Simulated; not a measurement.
# LiBH4: checks on the settings of a gradient run, part 2 of 2

More tests of how the quadrupolar parameters of LiBH4 respond to changes of cell, atoms or settings. The cell is an entry of the Crystallography Open Database (COD) (listed for 535 K). Its positions were relaxed in an earlier run. Planned: a check of algorithm with kind with precision; a check of magnetization with symmetry.

DFT, PBE, plane-wave PAW, default files, scalar-relativistic, as far as a step names no other. The steps go on from the part before.

### 3 Settings changed: magnetization = spin_polarized: true, crystal.symmetry = detect: false

The COD cell was measured well above room temperature, so it is larger than a cold one.

Input file input.yaml:

```yaml
crystal:
  lattice:
    - [4.3227980014, 0.0, 0.0]
    - [-2.1613990007, 3.7436528847, 0.0]
    - [0.0, 0.0, 7.0368]
  atoms:
    - { symbol: Li, position: [0.3333333333, 0.6666666667, 0.114127522], spin: 0.2 }
    - { symbol: Li, position: [0.6666666667, 0.3333333333, 0.614127522], spin: 0.2 }
    - { symbol: B, position: [0.3333333333, 0.6666666667, 0.5499838473], spin: 0.2 }
    - { symbol: B, position: [0.6666666667, 0.3333333333, 0.0499838473], spin: 0.2 }
    - { symbol: H, position: [0.3333333333, 0.6666666667, 0.3772661208], spin: 0.2 }
    - { symbol: H, position: [0.6666666667, 0.3333333333, 0.8772661208], spin: 0.2 }
    - { symbol: H, position: [0.1790482991, 0.3580965981, 0.6082075033], spin: 0.2 }
    - { symbol: H, position: [0.8209517009, 0.1790482991, 0.1082075033], spin: 0.2 }
    - { symbol: H, position: [0.6419034019, 0.8209517009, 0.6082075033], spin: 0.2 }
    - { symbol: H, position: [0.8209517009, 0.6419034019, 0.1082075033], spin: 0.2 }
    - { symbol: H, position: [0.1790482991, 0.8209517009, 0.6082075033], spin: 0.2 }
    - { symbol: H, position: [0.3580965981, 0.1790482991, 0.1082075033], spin: 0.2 }
  symmetry: { detect: false }
kpoints:
  mp_grid: { grid: [7, 7, 4] }
scf:
  occupations: { method: fermi_dirac, width: 0.02 }
hamiltonian:
  xc: pbe
  pseudopotentials: { kind: paw }
output:
  forces: true
  stress: true
  populations: true
  efg:
    quadrupole_moments_barn: { Li: -0.0401, B: 0.04059, H: 0.00285783 }
    contact_densities: true
magnetization:
  spin_polarized: true
```

Run with:

```
$ dft run input.yaml --threads 1 --pin off --max-ram 2560MiB --backend cpu --events-out ev --progress --plain --runs-dir out
```

The program printed:

```text
Warning: RAYON_NUM_THREADS=1 ignored (pool sized by the plan → 1); use --threads N
Engine: dft, aarch64-unknown-linux-gnu
Pseudopotentials: kind: paw
Pseudopotential: Li, paw, valence charge 3, recommended cutoff 420 eV (normal), Li.paw
Pseudopotential: B, paw, valence charge 3, recommended cutoff 420 eV (normal), B.paw
Pseudopotential: H, paw, valence charge 1, recommended cutoff 420 eV (normal), H.paw
Functional definition: PBE
  parameter kappa = 0.804
  parameter beta = 0.06672455060314922
  exchange = pbe_x(kappa = kappa, mu = beta*pi^2/3)
  correlation = pbe_c(beta = beta)
Crystal: 12 atoms, lattice volume = 113.877 Å³
Basis set: ecut = 420 eV, 2249 PW (Γ), exchange–correlation on 60×60×96 points (8 copies of the dense FFT grid, shifted against one another)
Bands: 24, of which v1, the nominal top of the filled ones, is band 10 counted from 1 (9 counted from 0)
Symmetry: 1 space group operations
k-points: 99 of 196 (time reversal used)
Non-local potential: Li, projectors of the file, l = 0: 3, l = 1: 2, l = 2: 1
Non-local potential: B, projectors of the file, l = 0: 2, l = 1: 2, l = 2: 1
Non-local potential: H, projectors of the file, l = 0: 2, l = 1: 1
PAW form: soft (Blöchl's): semilocal exchange-correlation on the pseudo side does not see the compensation charge
PAW one-centre angular grid: Li, 110 points (default); XC on 64 Gauss nodes
PAW one-centre angular grid: B, 110 points (default); XC on 64 Gauss nodes
PAW one-centre angular grid: H, 110 points (default); XC on 64 Gauss nodes
Initial density: superposition of atomic densities (chi_scale 0.1, normalization cell, long waves kept (reshape's long-wave potential 0.00 eV rms))
Starting moments: Σ|m| = 2.4 μB on 12 of 12 sites
Initial wavefunctions: pseudopotential atomic-orbital guess
Functional: x = pbe(κ = 0.804, μ = 0.2195149727645171), c = pbe(β = 0.06672455060314922)
SCF iter   1: F=—  HF=-856.151884 eV  |F-HF|=—  |Δ(HF+E_count)|=         —  Δρ=5.78e-2 (↑4.01e-2 ↓5.78e-2)  dr2=1.32e1  dr2_m=3.81e-1  M=0.000 μB ∫|m|=0.183 μB  β_m=0.30  ethr=3.10e-3  ⟨swp⟩=6.0  Hψ=25410  notcnv=0  defer=94
preconditioner: auto → Resta (q_TF=auto, 2.042 Å⁻¹)  ε∞=2.0  [insulator: Δε(μ)=7.908 eV  Ē_g=14.258 eV  σ=0.020 eV  W_gap=1.00  n_scr=22 (ndim 8)  ℏωp=13.9 eV  f_vac=0.000  D(μ)=0.00/eV (n_scr^D=0)  ε∞_Penn≈2.0]
spin=Collinear: Resta preconditioning applied to the charge; magnetization (m = ρ↑ − ρ↓) channel mixes plain (no charge-response kernel on spin).
SCF iter   2: F=—  HF=-853.244692 eV  |F-HF|=—  |Δ(HF+E_count)|=    2.91e0  Δρ=3.82e-2 (↑2.50e-2 ↓3.82e-2)  dr2=4.69e0  dr2_m=1.90e-1  M=0.000 μB ∫|m|=0.133 μB  β_m=0.30  ethr=3.10e-3  ⟨swp⟩=3.0  Hψ=10050  notcnv=0  defer=1278
SCF iter   3: F=—  HF=-851.777046 eV  |F-HF|=—  |Δ(HF+E_count)|=    1.47e0  Δρ=1.55e-2 (↑1.00e-2 ↓1.55e-2)  dr2=3.31e-1  dr2_m=9.54e-2  M=0.000 μB ∫|m|=0.096 μB  β_m=0.30  ethr=3.10e-3  ⟨swp⟩=3.1  Hψ=7944  notcnv=0  defer=1278
SCF iter   4: F=—  HF=-851.773337 eV  |F-HF|=—  |Δ(HF+E_count)|=   3.71e-3  Δρ=7.44e-3 (↑6.57e-3 ↓7.44e-3)  dr2=2.02e-2  dr2_m=4.81e-2  M=0.000 μB ∫|m|=0.077 μB  β_m=0.30  ethr=1.65e-3  ⟨swp⟩=2.5  Hψ=8447  notcnv=0  defer=1302
SCF iter   5: F=—  HF=-851.808492 eV  |F-HF|=—  |Δ(HF+E_count)|=   3.52e-2  Δρ=5.28e-3 (↑5.28e-3 ↓4.73e-3)  dr2=6.06e-3  dr2_m=2.44e-2  M=0.000 μB ∫|m|=0.057 μB  β_m=0.30  ethr=1.01e-4  ⟨swp⟩=2.9  Hψ=6440  notcnv=0  defer=1302
SCF iter   6: F=—  HF=-851.830787 eV  |F-HF|=—  |Δ(HF+E_count)|=   2.23e-2  Δρ=3.47e-3 (↑3.47e-3 ↓3.42e-3)  dr2=3.34e-4  dr2_m=1.23e-2  M=0.000 μB ∫|m|=0.045 μB  β_m=0.30  ethr=3.03e-5  ⟨swp⟩=3.0  Hψ=7725  notcnv=0  defer=1302
SCF iter   7: F=—  HF=-851.836603 eV  |F-HF|=—  |Δ(HF+E_count)|=   5.82e-3  Δρ=2.46e-3 (↑2.45e-3 ↓2.46e-3)  dr2=2.74e-5  dr2_m=6.29e-3  M=0.000 μB ∫|m|=0.036 μB  β_m=0.30  ethr=1.67e-6  ⟨swp⟩=2.4  Hψ=5559  notcnv=0  defer=1302
Mixer restart at iter 7: flushing history
spin-set hold released at iteration 7 (site moments contracting): the magnetisation degrees of freedom join the quasi-Newton model from the next iteration; the mixer history was flushed
SCF iter   8: F=—  HF=-851.839620 eV  |F-HF|=—  |Δ(HF+E_count)|=   3.02e-3  Δρ=1.76e-3 (↑1.76e-3 ↓1.76e-3)  dr2=1.57e-5  dr2_m=3.22e-3  M=0.000 μB ∫|m|=0.028 μB  β_m=0.65  ethr=1.37e-7  ⟨swp⟩=2.0  Hψ=6570  notcnv=0  defer=1302
SCF iter   9: F=—  HF=-851.842857 eV  |F-HF|=—  |Δ(HF+E_count)|=   3.24e-3  Δρ=1.14e-4 (↑1.14e-4 ↓1.09e-4)  dr2=3.13e-7  dr2_m=1.29e-5  M=0.000 μB ∫|m|=0.006 μB  β_m=0.82  ethr=7.87e-8  ⟨swp⟩=3.0  Hψ=8082  notcnv=0  defer=1302
SCF iter  10: F=—  HF=-851.842885 eV  |F-HF|=—  |Δ(HF+E_count)|=   2.79e-5  Δρ=4.48e-5 (↑4.26e-5 ↓4.48e-5)  dr2=7.17e-8  dr2_m=1.99e-6  M=0.000 μB ∫|m|=0.002 μB  β_m=0.91  ethr=1.57e-9  ⟨swp⟩=3.0  Hψ=6946  notcnv=0  defer=1302
SCF iter  11: F=—  HF=-851.842889 eV  |F-HF|=—  |Δ(HF+E_count)|=   4.38e-6  Δρ=5.41e-6 (↑5.41e-6 ↓1.17e-6)  dr2=6.16e-8  dr2_m=6.91e-9  M=0.000 μB ∫|m|=0.000 μB  β_m=0.83  ethr=3.58e-10  ⟨swp⟩=11.8  Hψ=29751  notcnv=0
SCF iter  12: F=—  HF=-851.842889 eV  |F-HF|=—  |Δ(HF+E_count)|=   3.92e-9  Δρ=1.50e-6 (↑8.37e-7 ↓1.50e-6)  dr2=1.32e-9  dr2_m=1.30e-9  M=0.000 μB ∫|m|=0.000 μB  β_m=0.89  ethr=3.08e-10  ⟨swp⟩=3.5  Hψ=9450  notcnv=0
SCF iter  13: F=—  HF=-851.842889 eV  |F-HF|=—  |Δ(HF+E_count)|=   4.09e-9  Δρ=2.58e-7 (↑1.84e-7 ↓2.58e-7)  dr2=1.64e-11  dr2_m=4.83e-11  M=0.000 μB ∫|m|=0.000 μB  β_m=0.94  ethr=6.61e-12  ⟨swp⟩=2.8  Hψ=8434  notcnv=0
SCF iter  14: F=-851.842889 eV  HF=-851.842889 eV  |F-HF|=2.27e-12  |Δ(HF+E_count)|=  1.34e-10  Δρ=3.84e-8 (↑3.11e-8 ↓3.84e-8)  dr2=4.69e-13  dr2_m=1.17e-12  M=0.000 μB ∫|m|=0.000 μB  ethr=1.00e-12  ⟨swp⟩=2.0  Hψ=7326  notcnv=0
SCF 1 converged in 14 iterations: F = -851.842889 eV  dr2 = 4.69e-13
WARN: the starting moments were not kept: the SCF closed with an absolute magnetisation of 1.5e-6 μB, where they sum to 2.4 μB in size (12 sites). That is at most 0.1 of that sum. Measured as dr2_m measures the in/out step, that magnetisation stands 2.0e-13 eV from none, at or under the dr2_threshold of 1.0e-7 eV: it is no larger than a step whose dr2_m would equal this threshold. The system may hold no moment; this SCF shows only that its start led to no more than that. To try another start: raise the starting moments (crystal.atoms[].spin, magnetization.per_species, magnetization.initial_magnetization, or on a non-collinear deck that types none of these the spinor_matrix: blocks that start its atoms; where the total moment is fixed, keep their sum and leave initial_magnetization as it is; typed ones take the place of any that the run laid by itself, positive ones on a crystal's lanthanoids without a Hubbard term where scf.initial_density.shell_occupations: [] is typed) or, if the notice of its spin-set hold's release reads "site moments contracting" or "site moments show no strong build", lengthen the hold (scf.mixing.spin_hold: { on: { confirm: 4 } }). Each may lead to a state that holds a moment. A second SCF, from the converged charge density, with the starting moments and any scf.initial_density.shell_occupations laid on it anew, would have followed, and was not run: the deck does not ask for one (magnetization.retry_lost_moments is false, the default). To let it run, set magnetization.retry_lost_moments: true and run the deck again, where that key's refused combinations let it; where memory then withholds it, that run's warning says so.
SCF converged after 14 iterations
Magnetization: 0.0000 μB (10.0000 up, 10.0000 down)
Absolute magnetization: 0.0000 μB (∫|ρ↑−ρ↓|, with the PAW one-centre terms)
Spin contamination: 0.0000 ħ² per cell (⟨S²⟩ above its minimum at these occupations)
Per-site moments (μB) at R_I (Å): [(2.2047073230250176e-8, 0.7638071479647841), (2.2051095172019726e-8, 0.763807147964784), (-3.939910099984352e-8, 0.5013442903570202), (-3.939484133297217e-8, 0.5013442903570201), (-3.4852150964143995e-8, 0.5013442903570202), (-3.487207838353393e-8, 0.5013442903570201), (-4.638861517069103e-8, 0.5055944156431335), (-4.713600193031313e-8, 0.5055944153467397), (-4.7126991352366027e-8, 0.5055944156378249), (-4.710559301336258e-8, 0.5055944156431335), (-4.715073763655379e-8, 0.5055944153467394), (-4.6368055568447844e-8, 0.5055944156378251)]
Free energy (F): -851.842889 eV
Harris-Foulkes:  -851.842889 eV  (|F-HF|=2.27e-12)
Internal energy: -851.842889 eV  (E = F + TS)
E sigma→0 (E₀):  -851.842889 eV
Fermi energy:    0.489309 eV
--- Per-component energies (eV) ---
  E_band       = -265.913477
  E_kinetic    = 253.563420
  E_local      = -613.189889  (includes V_loc(G=0)·N_el)
  E_nonlocal   = -30.800358
  E_hartree    = 179.495813
  E_xc         = -158.777395
  E_vxc        = -197.831270  (∫ρ·V_xc dr)
  E_paw        = -203.920028  (= ΣΔE_a)
  E_vpaw       = -36.636614  (= ΣTr[D̂ρ^β])
  E_aug_tail   = -0.010401  (compensation charges beyond the density's cutoff)
  E_ewald      = -278.204052
  E_smearing   = -0.000000  (= −TS)
  E_closure    = 0.000000  (closes the sum)
  Σ components = -851.842889   (vs F -851.842889, Δ=0.00e0)
--- Forces (eV/Å), atoms counted from 1 ---
  atom   1  Li     0.00000000     0.00000021     0.00290363
  atom   2  Li    -0.00000000    -0.00000020     0.00290362
  atom   3  B      0.00000001    -0.00000053     0.00388736
  atom   4  B     -0.00000003     0.00000051     0.00388736
  atom   5  H     -0.00000000    -0.00000019    -0.00900888
  atom   6  H     -0.00000000     0.00000019    -0.00900889
  atom   7  H     -0.00000000     0.00303746     0.00075009
  atom   8  H     -0.00262999     0.00151827     0.00074899
  atom   9  H     -0.00263000    -0.00151827     0.00074899
  atom  10  H      0.00000000    -0.00303747     0.00075008
  atom  11  H      0.00262999    -0.00151827     0.00074899
  atom  12  H      0.00262998     0.00151826     0.00074899
  max |Σ_I F_I| component: 6.03e-5 eV/Å
--- Stress (GPa, compression-positive) ---
       -1.310227      -0.000000       0.000000
       -0.000000      -1.310230       0.000000
        0.000000       0.000000       0.843982
  P = ⅓ Tr σ = -0.5922 GPa (-5.922 kbar)
--- PAW observables at the nuclei: V_zz in 10²¹ V/m², potentials from the cell's mean, atoms counted from 1 ---
  atom   1  Li V_zz =    +0.114014   η = 0.0000   by run symmetry: not_imposed   C_q = -0.1105 MHz
            electrostatic potential = -160.327824 V   contact ρ = 94.280554 e/Å³   contact ρ_s (e/Å³): all electrons -0.000000, valence -0.000000
  atom   2  Li V_zz =    +0.114014   η = 0.0000   by run symmetry: not_imposed   C_q = -0.1105 MHz
            electrostatic potential = -160.327824 V   contact ρ = 94.280554 e/Å³   contact ρ_s (e/Å³): all electrons -0.000000, valence -0.000000
  atom   3  B  V_zz =    +0.118762   η = 0.0000   by run symmetry: not_imposed   C_q = +0.1166 MHz
            electrostatic potential = -317.624296 V   contact ρ = 485.980136 e/Å³   contact ρ_s (e/Å³): all electrons -0.000001, valence -0.000001
  atom   4  B  V_zz =    +0.118762   η = 0.0000   by run symmetry: not_imposed   C_q = +0.1166 MHz
            electrostatic potential = -317.624296 V   contact ρ = 485.980136 e/Å³   contact ρ_s (e/Å³): all electrons -0.000001, valence -0.000001
  atom   5  H  V_zz =    +2.231880   η = 0.0000   by run symmetry: not_imposed   C_q = +0.1542 MHz
            electrostatic potential = -35.827840 V   contact ρ = 3.242997 e/Å³   contact ρ_s (e/Å³): all electrons -0.000000, valence -0.000000
  atom   6  H  V_zz =    +2.231880   η = 0.0000   by run symmetry: not_imposed   C_q = +0.1542 MHz
            electrostatic potential = -35.827840 V   contact ρ = 3.242997 e/Å³   contact ρ_s (e/Å³): all electrons -0.000000, valence -0.000000
  atom   7  H  V_zz =    +1.708922   η = 0.1526   by run symmetry: not_imposed   C_q = +0.1181 MHz
            electrostatic potential = -35.427324 V   contact ρ = 3.130080 e/Å³   contact ρ_s (e/Å³): all electrons -0.000000, valence -0.000000
  atom   8  H  V_zz =    +1.708922   η = 0.1526   by run symmetry: not_imposed   C_q = +0.1181 MHz
            electrostatic potential = -35.427324 V   contact ρ = 3.130080 e/Å³   contact ρ_s (e/Å³): all electrons -0.000000, valence -0.000000
  atom   9  H  V_zz =    +1.708922   η = 0.1526   by run symmetry: not_imposed   C_q = +0.1181 MHz
            electrostatic potential = -35.427324 V   contact ρ = 3.130080 e/Å³   contact ρ_s (e/Å³): all electrons -0.000000, valence -0.000000
  atom  10  H  V_zz =    +1.708922   η = 0.1526   by run symmetry: not_imposed   C_q = +0.1181 MHz
            electrostatic potential = -35.427324 V   contact ρ = 3.130080 e/Å³   contact ρ_s (e/Å³): all electrons -0.000000, valence -0.000000
  atom  11  H  V_zz =    +1.708922   η = 0.1526   by run symmetry: not_imposed   C_q = +0.1181 MHz
            electrostatic potential = -35.427324 V   contact ρ = 3.130080 e/Å³   contact ρ_s (e/Å³): all electrons -0.000000, valence -0.000000
  atom  12  H  V_zz =    +1.708922   η = 0.1526   by run symmetry: not_imposed   C_q = +0.1181 MHz
            electrostatic potential = -35.427324 V   contact ρ = 3.130080 e/Å³   contact ρ_s (e/Å³): all electrons -0.000000, valence -0.000000
--- Band table (eV; the first three rows and the last of 198) ---
  k-point 0 ↑: bands = ["-46.3443", "-46.3441", "-9.4873", "-8.8004", "-4.7947", "-3.0357", "-3.0357", "-3.0018", "-3.0018", "-2.9921", "4.1471", "4.5015", "5.2754", "5.2754", "5.5431", "5.5431", "5.7044", "6.8373", "8.5030", "9.5440", "9.5440", "9.7473", "11.1657", "11.1657"]
  k-point 1 ↑: bands = ["-46.3443", "-46.3442", "-9.4055", "-8.9263", "-4.5267", "-3.2633", "-3.0300", "-3.0300", "-3.0061", "-3.0061", "4.3138", "4.5207", "5.2708", "5.2708", "5.4499", "5.4499", "5.6051", "6.4209", "8.9592", "9.9698", "10.0201", "10.0201", "11.4597", "11.4597"]
  k-point 2 ↑: bands = ["-46.3442", "-46.3442", "-9.1869", "-9.1869", "-3.8973", "-3.8973", "-3.0175", "-3.0175", "-3.0175", "-3.0175", "4.5215", "4.5215", "5.3146", "5.3146", "5.3146", "5.3146", "5.7750", "5.7750", "9.7438", "9.7438", "11.1518", "11.1518", "11.1518", "11.1518"]
  k-point 98 ↓: bands = ["-46.3441", "-46.3440", "-8.8556", "-8.5952", "-4.6655", "-4.5438", "-3.8721", "-3.5715", "-3.3842", "-3.1232", "4.2771", "4.7724", "5.4707", "6.1451", "6.3658", "6.8639", "7.1582", "7.7570", "8.8941", "9.2471", "10.4840", "10.8567", "11.3069", "11.7762"]
--- Löwdin populations: 12 sites ---
  site symbol       q [e]    m [muB]
     0     Li      2.1175     0.0000
     1     Li      2.1175     0.0000
     2      B      3.7667    -0.0000
     3      B      3.7667    -0.0000
     4      H      1.0574     0.0000
     5      H      1.0574     0.0000
     6      H      1.0000    -0.0000
     7      H      1.0000    -0.0000
     8      H      1.0000    -0.0000
     9      H      1.0000    -0.0000
    10      H      1.0000    -0.0000
    11      H      1.0000    -0.0000
  spilling = 0.005842 (of n_electrons = 20.000000)
```

It took 80 s on 1 thread of Arm Neoverse V2, shared host; peak memory 0.67 GiB.

The run ends with gap on the mesh 6.96 eV, largest force 0.009 eV/Å, pressure -0.6 GPa.

Against step 1 (V_zz in 10²¹ V/m²):

```tsv
site	atoms	V_zz, PBE relaxed	V_zz, new settings	η, PBE relaxed	η, new settings
Li	1, 2	0.11	0.11	0.00	0.00
B	3, 4	0.12	0.12	0.00	0.00
H5	5, 6	2.23	2.23	0.00	0.00
H7	7, 8, 9, …	1.71	1.71	0.15	0.15
```

The sizes of the gradients above 0.15 moved by less than 0.1 % at any site. The free energy stayed within 0.1 meV/atom.

### 4 What came out

What follows sums up all 2 parts.

| quantity | value |
| --- | --- |
| state (step 1) | gap on the mesh 6.96 eV, largest force 0.009 eV/Å, pressure -0.6 GPa |
| V_zz by site, step 1 (10²¹ V/m²) | Li 0.11, B 0.12, H5 2.23, H7 1.71 |
| largest C_Q in size, step 1 | 0.154 MHz, ²H at H5 |
| step 2 (scf.algorithm = density_mixing, scf.eigensolver.kind = davidson, basis.precision = f64) against step 1 | less than 0.1 % at any site |
| step 3 (magnetization = spin_polarized: true, crystal.symmetry = detect: false) against step 1 | less than 0.1 % at any site |

In words: The largest gradient sits at H5 (1 B at 1.22 Å). In separate tests V_zz from these PAW files lay typically within 2 to 3 % of all-electron values, with misses above 10 % on Li. The lattice is static: at room temperature BH₄ may turn and average the couplings of its hydrogen.

The gaps are Kohn-Sham values of a semilocal functional, not quasiparticle or optical gaps. Such gaps usually fall short of the measured ones.
